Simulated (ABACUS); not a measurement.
The system is GaAs.

```
CELL_PARAMETERS angstrom
-2.82685 0.00000 2.82685
0.00000 2.82685 2.82685
-2.82685 2.82685 0.00000
ATOMIC_POSITIONS crystal
As 0.25000 0.25000 0.25000
Ga 0.00000 0.00000 0.00000
```

Base run:

- Program: ABACUS 3.10.1
- Functional: M06-L
- Potentials or basis: SG15 ONCV 1.2 PBE
- Cutoff: 1320 eV
- Density cutoff: 5279 eV
- Basis: plane waves
- k mesh: 5 × 5 × 5
- Occupations: fermi-dirac, width 0.05 eV
- Spin: no spin polarisation

Its results: band gap on the k mesh 0.53 eV, direct; pressure 1.1 GPa.

Question: The run is repeated on the same cell with these changes: functional from M06-L to MS2. What comes out?

Answer: Band gap on the k mesh 1.36 eV, direct; pressure 35.8 GPa.

Caveats: the potentials were made for another functional, which shifts forces and pressure; an odd mesh through Γ misses points on the zone boundary, where band edges often lie; the pressure on the cell as given is tens of GPa (some runs).

Not every run made on this cell is shown here.

Wall time of the runs with 2 atoms in the input: MS2 band structure, 9.1 s on 4 MPI ranks of AMD EPYC 9R45 (Zen 5); M06-L band structure, 26 s on 4 MPI ranks of Intel Xeon Platinum 8488C (Sapphire Rapids). Each time covers all that its run computed. The hosts were shared, so the times are rough.
